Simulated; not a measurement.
# CdCu2GeSe4: the cell at several levels of theory

One table from this session's results is given with a row withheld; the runs are named, their logs left out.

Program: an electronic-structure code. PAW datasets, plane waves, zero pressure. No spin polarisation and no zero-point or thermal motion.

### The system as given

Space group I-42m (No. 121), tetragonal; a = 5.748 Å, c = 11.053 Å in the conventional setting, 22.83 Å³ an atom. Cd has 4 Se at 2.65 Å; Cu has 4 Se at 2.41 Å; Ge has 4 Se at 2.38 Å; Se has 1 Ge at 2.38 Å and 2 Cu at 2.41 Å and 1 Cd at 2.65 Å.

Structure file:

```xyz
8
Lattice="-2.8741 2.8741 5.5267 2.8741 -2.8741 5.5267 2.8741 2.8741 -5.5267" Properties=species:S:1:pos:R:3 pbc="T T T"
Cd    0.0000    0.0000    0.0000
Cu    2.8741    0.0000    2.7633
Cu    0.0000    2.8741    2.7633
Ge    0.0000    0.0000    5.5267
Se    1.5549    1.5549    1.4778
Se   -1.3192    1.3192    4.0488
Se    1.3192    1.3192    7.0045
Se    1.3192   -1.3192    4.0488
```

The first run:

input.yaml

```yaml
crystal:
  lattice:
    - [-2.8741, 2.8741, 5.52665]
    - [2.8741, -2.8741, 5.52665]
    - [2.8741, 2.8741, -5.52665]
  atoms:
    - { symbol: Cd, position: [0.0, 0.0, 0.0] }
    - { symbol: Cu, position: [0.25, 0.75, 0.5] }
    - { symbol: Cu, position: [0.75, 0.25, 0.5] }
    - { symbol: Ge, position: [0.5, 0.5, 0.0] }
    - { symbol: Se, position: [0.4042, 0.4042, 0.541] }
    - { symbol: Se, position: [0.5958, 0.1368, 0.0] }
    - { symbol: Se, position: [0.8632, 0.8632, 0.459] }
    - { symbol: Se, position: [0.1368, 0.5958, 0.0] }
kpoints:
  mp_grid: { grid: [6, 6, 6] }
hamiltonian:
  xc: pbe
scf:
  occupations: { method: fermi_dirac, width: 0.02 }
relax:
  f_tol: 0.005
  cell: {}
```

The run is started by

```bash
dft run input.yaml --threads 8 --pin off --max-ram 20275MiB --backend cpu --events-out ev --progress --plain --runs-dir out
```

Steps of the session up to this table: Relaxing with PBE; Relaxing with r2SCAN; PBEsol: cell and atoms; LDA: cell and atoms.

One of the session's tables, all rows but one given; the rest of the session is left out.

```
 level  a (Å)   c (Å)  volume (Å³/atom)
   PBE  5.838  11.230            23.918
r2SCAN  5.772  11.091            23.096
PBEsol  5.729  11.032            22.628
   LDA      ?       ?                 ?
```

**Question.** Estimate the row for LDA.

As computed: a (Å): 5.662; c (Å): 10.924; volume (Å³/atom): 21.885. In the column «a (Å)» it is the lowest.

To keep in mind: The calculation is for a static lattice, without the thermal expansion and zero-point motion that a deposited cell holds.

Wall-clock times with 8 atoms in the input: PBE relaxation, 22 s; LDA relaxation, 24 s; PBEsol relaxation, 24 s; r2SCAN relaxation, 39 s. They ran on 8 threads of Intel Xeon 6975P-C (Granite Rapids). Each time covers all that its run computed. The hosts were shared, and the program was a development build.
